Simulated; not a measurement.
# InSb: equation of state

One table from this session's results is given with a row withheld; the runs are named, their logs left out.

The COD entry's cell or inner coordinates are ideal or old and differ from later refinements, so a difference from it is no clean test against experiment.

Program: an electronic-structure code. Level of theory: DFT PBE, scalar-relativistic. These are calculated values, not measurements.

### The structure to begin with

The structure is orthorhombic, space group Pmm2 (No. 25). The conventional cell has a = 2.919 Å, b = 5.618 Å, c = 3.066 Å, α = 90.00°, β = 90.00°, γ = 90.00°. Around In (site symmetry mm2) lie 2 Sb at 2.91 Å and 4 In at 2.92 to 3.07 Å. Around Sb (site symmetry mm2) lie 2 In at 2.91 Å and 4 Sb at 2.92 to 3.07 Å.

Structure file:

```cif
data_structure
_symmetry_space_group_name_H-M 'Pmm2'
_symmetry_Int_Tables_number 25
_cell_length_a 2.9190
_cell_length_b 5.6180
_cell_length_c 3.0660
_cell_angle_alpha 90.000
_cell_angle_beta 90.000
_cell_angle_gamma 90.000
_cell_volume 50.28
loop_
_atom_site_label
_atom_site_type_symbol
_atom_site_symmetry_multiplicity
_atom_site_Wyckoff_symbol
_atom_site_fract_x
_atom_site_fract_y
_atom_site_fract_z
_atom_site_occupancy
In1 In 1 a 0.00000 0.00000 0.00000 1
Sb1 Sb 1 b 0.00000 0.50000 0.75000 1
```

The file gives the conventional cell by its symmetry; the runs use the cell typed in the input.

The geometry is a database entry used as it stands. It may stem from high pressure or temperature, or be incomplete, so it serves as a test cell.

Atoms are numbered in the order of the input: In1, Sb2.

The first run:

The input, input.yaml:

```yaml
crystal:
  lattice:
    - [2.8599187494, 0.0, 0.0]
    - [0.0, 5.5042903508, 0.0]
    - [0.0, 0.0, 3.0039434346]
  atoms:
    - { symbol: In, position: [0.0, 0.0, 0.0] }
    - { symbol: Sb, position: [0.0, 0.5, 0.75] }
kpoints:
  mp_grid: { grid: [14, 7, 13] }
scf:
  occupations: { method: fermi_dirac, width: 0.08 }
hamiltonian:
  xc: pbe
  pseudopotentials: { kind: all_electron, lapw: { basis_error: 0.001 } }
output:
  forces: true
  stress: true
  eigenvalues: true
```

Among the steps run: Volume × 0.9405, LAPW; Volume × 0.9405, PAW; Volume × 0.9405, crystal datasets; Volume × 0.97, LAPW; Volume × 0.97, PAW; Volume × 1.03, LAPW; Volume × 1.03, PAW; Volume × 1.06, LAPW; Volume × 1.06, PAW; Volume × 1.06, crystal datasets.

One table of the session follows, with a row left open; its other results are not shown here.

| method | volume (Å³/atom) | pressure (GPa) | largest force (eV/Å) |
| --- | --- | --- | --- |
| LAPW | 23.644 | 16.03 | 0.301 |
| LAPW | 24.385 | 12.76 | 0.258 |
| LAPW | 25.140 | 9.92 | 0.220 |
| LAPW | 25.894 | 7.49 | 0.187 |
| LAPW | 26.648 | 5.41 | 0.158 |
| PAW | 23.644 | 16.02 | 0.301 |
| PAW | 24.385 | 12.75 | 0.258 |
| PAW | 25.140 | 9.91 | 0.220 |
| PAW | 25.894 | ? | ? |
| PAW | 26.648 | 5.40 | 0.158 |
| crystal datasets | 23.644 | 16.03 | 0.301 |
| crystal datasets | 25.140 | 9.92 | 0.220 |
| crystal datasets | 26.648 | 5.41 | 0.158 |

Q: Estimate the row for PAW, 25.894 from the others.

The run gave: pressure (GPa): 7.48; largest force (eV/Å): 0.187. In the column «pressure (GPa)» it lies between crystal datasets, 26.648 (5.41) and LAPW, 25.894 (7.49).

Caveats from the session: Warnings in the runs' records: gradients without spin orbit, crystal datasets made.

Time and hardware: 13 timed runs behind this (inputs of 2 atoms) needed 20 s to 2.2 min of wall time each (median 40 s), on one thread (processor not recorded). The program was a development build.
